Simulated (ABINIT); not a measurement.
Crystal: TaRu.

```xyz
2
Lattice="3.0530 0.0000 0.0000 0.0000 3.0530 0.0000 0.0000 0.0000 3.3890" Properties=species:S:1:pos:R:3 pbc="T T T"
Ta    1.5265    1.5265    1.6945
Ru    0.0000    0.0000    0.0000
```

Base run:

| Quantity | Value |
| --- | --- |
| Program | ABINIT 10.8.3 (patched build) |
| Functional | RPBE |
| Potentials or basis | JTH PAW PBE v2.0 |
| Cutoff | 626 eV |
| k mesh | 9 × 9 × 8 |
| Occupations | fermi-dirac, width 0.05 eV |
| Spin | no spin polarisation |

Its results: band gap on the k mesh none (metal or under the smearing width); pressure 6.7 GPa.

**Question.** The run is repeated on the same cell with these changes: functional from RPBE to WC. What comes out?

**Answer.** Band gap on the k mesh none (metal or under the smearing width); pressure -3.5 GPa.

WC binds more tightly than RPBE, so the same cell stands under less pressure.

Caveats: the PAW data sets were made with another functional, which shifts forces and pressure a little.

Wall time of the runs with 2 atoms in the input: RPBE single point, 63 s; WC single point, 76 s. They ran on one thread of Intel Xeon Platinum 8488C (Sapphire Rapids). Launch command: `abinit run.abi > log 2>&1`. This isn't a like-for-like benchmark. The hosts were shared, so the times are rough.
